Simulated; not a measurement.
Here is a calculation.

Contents of input.yaml:

```yaml
crystal:
  lattice:
    - [3.2274645616, 0.0, 0.0]
    - [-1.6137322808, 2.7950663001, 0.0]
    - [0.0, 0.0, 6.31247342]
  atoms:
    - { symbol: Mo, position: [0.0, 0.0, 0.5] }
    - { symbol: S, position: [0.6666666667, 0.3333333333, 0.74468068] }
    - { symbol: S, position: [0.3333333333, 0.6666666667, 0.25531932] }
hamiltonian:
  xc: revpbe
  pseudopotentials: { kind: paw }
kpoints:
  mp_grid: { grid: [9, 9, 4] }
scf:
  occupations: { method: fermi_dirac, width: 0.05 }
output:
  forces: true
  stress: true
relax:
  f_tol: 0.01
  max_steps: 40
  cell: { stress_tol: 0.05 }
```

Potentials or basis: built-in PAW.

The run is started by

```sh
$ dft run input.yaml --threads 2 --pin off --max-ram 5632MiB --backend cpu --events-out ev --progress --plain --runs-dir out
```

(1) Estimate the relaxed volume.

(2) Estimate the relaxed cell.

Results:

(1) 26.15 Å³/atom.

(2) a = 3.217 Å, b = 3.217 Å, c = 8.755 Å, α = 90.00°, β = 90.00°, γ = 120.00°.

Caveat: the volume moved by over 15 %; this functional lacks dispersion, which binds the layers, so the pressure and a relaxed spacing across them are unreliable, and here the layers came unbound; the PAW data sets come from PBE, with cores solved anew for the run's functional, which leaves a small shift of forces and pressure.

The revPBE cell relaxation behind this (3 atoms in its input) took 58 s on 2 threads of Intel Xeon at 2.5 GHz (Skylake/Cascade Lake), with a peak memory of 0.41 GiB. The host was shared, and the program was a development build.
